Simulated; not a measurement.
## Rb2GeF6 (P-3m1) by several functionals

All numbers come from an electronic-structure code. No magnetic order and no zero-point or thermal motion.

The cell is a 9-atom cell of Rb2GeF6 started from a crystallographic database; cell and atoms were relaxed with r2SCAN. Space group P-3m1 (No. 164), trigonal; a = 5.826 Å, c = 4.773 Å in the conventional setting, 15.59 Å³ an atom. Rb has 12 F at 2.95–3.09 Å; Ge has 6 F at 1.81 Å; F has 1 Ge at 1.81 Å and 4 Rb at 2.95–3.09 Å.

```xyz
9
Lattice="5.8264 0.0000 0.0000 -2.9132 5.0458 0.0000 0.0000 0.0000 4.7731" Properties=species:S:1:pos:R:3 pbc="T T T"
Rb    0.0000    3.3639    3.3354
Rb    2.9132    1.6819    1.4377
Ge    0.0000    0.0000    0.0000
F    -1.6187    4.2984    1.0174
F     0.0000    1.4948    1.0174
F     1.6187    4.2984    1.0174
F     4.5319    0.7474    3.7557
F     1.2945    0.7474    3.7557
F     2.9132    3.5510    3.7557
```

Relaxed lattice by functional, symmetry kept:
```json
{"functional": "PBE", "k mesh": "6×6×6", "a (Å)": "5.973", "c (Å)": "4.985", "volume (Å³/atom)": "17.11"}
{"functional": "r2SCAN", "k mesh": "6×6×6", "a (Å)": "5.826", "c (Å)": "4.773", "volume (Å³/atom)": "15.59"}
```

Band edges at fixed r2SCAN geometry:
```csv
level,k mesh,gap (eV),kind,edges,least direct gap (eV)
PBE+SOC,6×6×6,6.34,indirect,Γ–A (0.67) → Γ,6.35
r2SCAN,6×6×6,7.25,indirect,"(-0.083, 0.083, 0.271) → Γ",7.26
HSE06,6×6×4,8.69,indirect,"(-0.083, 0.083, 0.271) → Γ",8.71
PBE0,6×6×4,9.47,indirect,"(-0.083, 0.083, 0.271) → Γ",9.48
```
Wave cutoffs: 420 eV, 500 eV (r2SCAN).
Points off the special ones are mesh points or PBE's searched band edges, reused at the other levels. PBE's own run along the path (6.35 eV) came before the search for the edges and missed one, so it isn't listed.

The HSE06 gap is indirect, 8.69 eV (k = (-0.083, 0.083, 0.271) to Γ), below the direct gap of 8.71 eV at Γ. Least and direct gap differ so little that the kind isn't settled.

Direct and least gap lie within 0.04 eV at some levels, so the kind of gap isn't settled.

Only the levels marked +SOC include spin-orbit coupling.

Coordinates of k points refer to the reciprocal vectors of the primitive cell of the runs.

The meshes of the hybrids are coarse, so their gaps aren't converged to the digits shown.

Cost: 7 timed runs behind this (inputs of 9 atoms) took 8.5 s to 2.2 min of wall time each (median 39 s), on 2 threads of AMD EPYC 7R13 (Zen 3), plus one NVIDIA H100 GPU for 3 of the runs. Of these: PBE band structure, 8.5 s on 2 threads; r2SCAN single point, 9.4 s on 2 threads; r2SCAN relaxation, 39 s on 2 threads; PBE relaxation, 39 s on 2 threads; PBE0 single point, 89 s on one NVIDIA H100 GPU, with 2 threads; HSE06 single point, 2.2 min on one NVIDIA H100 GPU, with 2 threads. Each time covers all that its run computed. The hosts were shared with other jobs. The program was a development build.
